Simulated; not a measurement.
Sr₂NCl (started from an entry of an open crystallographic database), relaxed with r2SCAN, was run in a plane-wave code under altered settings. All numbers are computed, without spin polarisation but where a row says otherwise.

```yaml
crystal:
  lattice:
    - [1.94426, 1.12252, 7.03393]
    - [-1.94426, 1.12252, 7.03393]
    - [0.00000, -2.24503, 7.03393]
  atoms:
    - { symbol: Sr, position: [0.23020, 0.23020, 0.23020] }
    - { symbol: Sr, position: [0.76980, 0.76980, 0.76980] }
    - { symbol: N, position: [0.50000, 0.50000, 0.50000] }
    - { symbol: Cl, position: [0.00000, 0.00000, 0.00000] }
```

The base run's other keys:
```yaml
kpoints:
  mp_grid: { grid: [4, 4, 4] }
hamiltonian:
  xc: hse06
scf:
  occupations: { method: fixed }
  n_extra_bands: 5
```

It takes 13 iterations with 1823 plane waves at 420 eV and 13 k points, and leaves a mean stress of -0.09 GPa. The gap over this mesh is 2.918 eV.

Outcomes, with energy and stress as changes against the base:
```
                                 setting    outcome  ΔF (meV/atom)  Δ mean stress (GPa)  gap on the mesh (eV)  iterations
                    hamiltonian.xc: pbe0  converged              –                 -0.1                 3.639          14
PBE hybrid, exx coeff 1.0, omega 0.3 1/Å  converged              –                 -2.9                 5.281          30
```
A dash marks a value that wasn't obtained or can't be compared. Stress is positive in compression.

- hamiltonian.xc: pbe0. The mean stress moves by -0.1 GPa and the gap on the mesh by +0.721 eV (to 3.639). It's another functional on the same cell, so totals aren't comparable.
- PBE hybrid, exx coeff 1.0, omega 0.3 1/Å. That is 100 % exact exchange, screened with ω = 0.3 1/Å, against HSE06's 25 % screened at 0.208 1/Å. The mean stress moves by -2.9 GPa and the gap on the mesh by +2.363 eV (to 5.281). Totals of different functionals aren't comparable.

The stress of a hybrid is loosely converged in these runs.

Cost: 3 timed runs behind this (inputs of 4 atoms) needed 47 to 78 s of wall time each, on 4 threads (processor not recorded). Among them: HSE06 single point, 47 s. Launch command: `dft run input.yaml --threads 4 --pin off --max-ram 3686MiB --backend cpu --events-out ev --progress --plain --runs-dir out`. The program was a development build.
